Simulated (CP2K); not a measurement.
# ScAl in CP2K: the effect of functional

Crystal: ScAl.

```
Sc Al
1.0
     3.37035    0.00000    0.00000
     0.00000    3.37035    0.00000
     0.00000    0.00000    3.37035
Sc Al
1 1
Direct
  0.50000 0.50000 0.50000
  0.00000 0.00000 0.00000
```

The cell comes from a database or a generator and needn't be the stable form of this composition.

Alike in all runs:

* Program: CP2K 2026.2
* Potentials or basis: POTENTIAL_UZH Sc GTH-PBE-q11, Al GTH-PBE-q3; TZVP-MOLOPT-PBE-GTH basis
* Density cutoff: 9184 eV
* k mesh: 8 × 8 × 8
* Occupations: fermi-dirac, width 0.05 eV
* Spin: no spin polarisation

```csv
functional,pressure (GPa)
PBE,0.4
LDA,-2.9
PBEsol,-1.3
BLYP,?
vdW-DF-cx,-0.9
rev-vdW-DF2,-0.3
r2SCAN,0.5
```

**Question.** What does the run with functional BLYP give?

**Answer.** Pressure 2.2 GPa.

Caveats: the basis of atomic orbitals isn't converged, which shifts pressures, moduli and gaps; the potentials were made for another functional, which shifts forces and pressure (some runs).

Timing: 7 timed runs behind this (inputs of 2 atoms) needed 28 to 72 s of wall time each (median 31 s), on one thread of Intel Xeon 6975P-C (Granite Rapids). Among them: PBE single point, 28 s; r2SCAN band structure, 72 s. Each time covers all that its run computed. The hosts were shared with other jobs.
